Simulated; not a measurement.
A sound run on ThCo (Cmcm), volume scaled by 0.9405, start moments a quarter as large (DFT, PBE, PAW with the program's default frozen-core files, scalar-relativistic):

```yaml
crystal:
  lattice:
    - [1.8321507576, -5.329893113, 0.0]
    - [1.8321507576, 5.329893113, 0.0]
    - [0.0, 0.0, 4.0758006158]
  atoms:
    - { symbol: Th, position: [0.864, 0.136, 0.25] }
    - { symbol: Th, position: [0.136, 0.864, 0.75] }
    - { symbol: Co, position: [0.584, 0.416, 0.25], spin: 0.5 }
    - { symbol: Co, position: [0.416, 0.584, 0.75], spin: 0.5 }
magnetization:
  spin_polarized: true
kpoints:
  mp_grid: { grid: [8, 8, 7] }
scf:
  occupations: { method: fermi_dirac, width: 0.05 }
  lower_state_search: "off"
hamiltonian:
  xc: pbe
  pseudopotentials: { kind: paw }
output:
  forces: true
  stress: true
  eigenvalues: true
```

It converged in 20 iterations. The moments died out: the run ends unmagnetised. Pressure 4.41 GPa.

A copy of this input with one fault was run (output keys and an iteration cap apart), and the program printed:

```
Error: YAML parse error: `scf.occupations.method` is required: fixed only where the cell keeps a band gap throughout the run, explicit beside scf.occupations.values (under evaluate: without them), else a smearing such as fermi_dirac (scf.occupations.width is optional; its entry in the input reference gives the default)
```

Question: What kind of fault is it?

Answer: It is no occupation method:
```diff
-  occupations: { method: fermi_dirac, width: 0.05 }
+  max_iter: 60
```
